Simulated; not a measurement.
# Debugging a calculation of BaAlSi

Intended: BaAlSi, PBE, plane waves and PAW. The input:

```yaml
crystal:
  lattice:
    - [4.307614419, 0.0, 0.0]
    - [-2.1538072095, 3.7305035166, 0.0]
    - [0.0, 0.0, 5.22585497]
  atoms:
    - { symbol: Ba, position: [0.0, 0.0, 0.0] }
    - { symbol: Al, position: [0.6666666667, 0.3333333333, 0.5] }
    - { symbol: Si, position: [0.3333333333, 0.6666666667, 0.5] }
basis:
  ecutwfc: 420
kpoints:
  mp_grid: { grid: [12, 12, 8] }
hamiltonian:
  xc: pbe96
scf:
  occupations: { method: gaussian, width: 0.1 }
output:
  forces: true
  stress: true
  eigenvalues: true
```

The program printed:

```text
Error: YAML parse error: error: line 15 column 7: hamiltonian.xc: unknown variant `pbe96`, expected one of `lda`, `lda-pw`, `pw92`, `pbe`, `pbesol`, `rpbe`, `revpbe`, `blyp`, `pbe0`, `revpbe0`, `b3lyp`, `b3lyp5`, `hse06`, `wpbeh`, `hiss`, `lc_wpbe`, `cam_b3lyp`, `hf`, `r2scan`, `r2scanh`, `r2scan0`, `r2scan50`
  --> <input>:15:7
   |
13 |   mp_grid: { grid: [12, 12, 8] }
14 | hamiltonian:
15 |   xc: pbe96
   |       ^ hamiltonian.xc: unknown variant `pbe96`, expected one of `lda`, `lda-pw`, `pw92`, `pbe`, `pbesol`, `rpbe`, `revpbe`, `blyp`, `pbe0`, `revpbe0`, `b3lyp`, `b3lyp5`, `hse06`, `wpbeh`, `hiss`, `lc_wpbe`, `cam_b3lyp`, `hf`, `r2scan`, `r2scanh`, `r2scan0`, `r2scan50`
16 | scf:
17 |   occupations: { method: gaussian, width: 0.1 }
   |
```

Task: What is wrong, and how is it cured?

Result: The fault is a functional's name that the program doesn't know. The name isn't in the program's list. The cure is a listed name.

Mended input, as a difference:

```diff
 hamiltonian:
-  xc: pbe96
+  xc: pbe
```

Result of the mended run: no gap, a pressure of -0.15 GPa.